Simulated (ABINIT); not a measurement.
PIr2:

```
Ir P
1.0
     0.00000    2.76750    2.76750
     2.76750    0.00000    2.76750
     2.76750    2.76750    0.00000
Ir P
2 1
Cartesian
  4.1513 4.1513 4.1513
  1.3838 1.3838 1.3838
  0.0000 0.0000 0.0000
```

Base run:

| Property | Result |
| --- | --- |
| Program | ABINIT 10.8.3 (patched build) |
| Functional | PBE |
| Potentials or basis | JTH PAW PBE v2.0 |
| Cutoff | 544 eV |
| k mesh | 8 × 8 × 8 |
| Occupations | fermi-dirac, width 0.05 eV |
| Spin | no spin polarisation |

Its results: band gap on the k mesh none (metal or under the smearing width); pressure 8.3 GPa.

Q: The run is repeated on the same cell with these changes: functional from PBE to revPBE. What comes out?

A: Band gap on the k mesh none (metal or under the smearing width); pressure 10.5 GPa.

revPBE binds less tightly than PBE, so the same cell stands under more pressure.

Caveats: the PAW data sets were made with another functional, which shifts forces and pressure a little (some runs); spin-orbit coupling is left out, which moves the levels of the heavy elements (some runs).

Wall-clock times with 3 atoms in the input: PBE single point, 37 s; revPBE band structure, 1.9 min. They ran on one thread of Arm Neoverse V1. Launch command of the longer: `abinit run.abi > log 2>&1`. The times give a sense of scale, and aren't a controlled comparison. The hosts were shared, so the times are rough.
